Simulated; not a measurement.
# MgPd$_{3}$: what symmetry allows forces and stress to be

```
Mg Pd
1.0
     3.94615    0.00000    0.00000
     0.00000    3.94615    0.00000
     0.00000    0.00000    4.06423
Mg Pd
1 3
Cartesian
  0.0000 0.0000 0.0386
  0.0000 1.9731 2.0017
  1.9731 1.9731 0.0222
  1.9731 0.0000 2.0017
```

These are results of DFT PBE, scalar-relativistic, plane waves, PAW, not measurements.

Settings: cutoff 420 eV, Γ-centred mesh 10×10×10 on the computed 4-atom cell, Gaussian smearing of 0.10 eV; no spin polarisation.

This distorted cell has space group P4mm, with 8 operations.

Question: Without a calculation: in which directions can each atom feel a force?

Answer: A force must be left unchanged by every operation that keeps its atom in place, so it lies in the space that those operations leave fixed. Atoms that the group maps onto each other feel forces of one size.
```csv
atom,site symmetry,operations at the site,equivalent to atom,allowed force (Cartesian)
Mg1,4mm,8,1,"along (0.00, 0.00, 1.00)"
Pd2,2mm.,4,2,"along (0.00, 0.00, 1.00)"
Pd3,4mm,8,3,"along (0.00, 0.00, 1.00)"
Pd4,2mm.,4,2,"along (0.00, 0.00, 1.00)"
```

That leaves 3 independent force components of 12, tied by 1 condition that the forces sum to zero, so 2 remain. A relaxation in this cell that keeps the symmetry moves the atoms in these directions alone.

Question: And the stress tensor?

Answer: It must be invariant under the point group, which leaves 2 independent components: yz, xz, xy vanish; xx = yy.

Question: Do the computed values obey this?

Answer: Yes. Forces (eV/Å):
```
Mg1  0.000  0.000 -0.301
Pd2  0.000  0.000  0.360
Pd3  0.000  0.000 -0.419
Pd4  0.000  0.000  0.360
```

Stress (GPa, compression positive, xx yy zz yz xz xy): -0.75 -0.75 -2.06 0.00 0.00 0.00. The program imposes the same operations on density, forces and stress, so this confirms the analysis and is no independent test of the calculation.

The PBE single point behind this (4 atoms in its input) took 20 s of wall time on one thread (processor not recorded). The command was `dft run input.yaml --threads 1 --pin off --max-ram 1331MiB --backend cpu --events-out ev --progress --plain --runs-dir out`. The program was a development build.
